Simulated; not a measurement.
SiC: strain energy, fitted

SiC, P6_3mc, a = 3.075 Å, c = 5.048 Å. The compound has several low-lying forms, and this is one of them. The program: r2SCAN, PAW, 500 eV, Γ-centred 12×12×6 mesh on 4 atoms, Gaussian smearing 0.02 eV; no spin polarisation. Series: shear of c along a, cell held, atoms relaxed; x is the strain in per cent (engineering shear). y is the free energy over the unstrained cell, V0 = 10.337 Å³/atom. Symmetry makes y even in x.

| x (%) | y (meV/atom) |
| --- | --- |
| 0.0 | 0.00 |
| 2.0 | ? |
| 4.0 | 8.49 |
| 6.0 | 19.04 |
| 8.0 | 33.69 |
| 12.0 | 74.84 |

Problem. Fit y = c2 x² + c4 x⁴ to the other rows, turn c2 into a modulus, and predict the missing energy.

Solution. Least squares on the rows shown. y = 0.53184 x² − 8.4170×10⁻⁵ x⁴. In eV per unit strain² c2 is 5.318; this is the shear stiffness (E = ½ C V0 γ²): 2 × 5.318 × 160.2 / (10.337) = 165 GPa. At x = 2.0 the fit asked for gives 2.13 meV/atom. The run gave 2.13 meV/atom, the same to the digits shown.

Run times: 12 of the runs behind this (inputs of 4 atoms) took 6.9 s to 3.7 min of wall time each (median 81 s), on one thread of Intel Xeon Platinum 8375C (Ice Lake) or Intel Xeon at 2.5 GHz (Skylake/Cascade Lake). The hosts were shared, so the times are rough. The program was a development build.
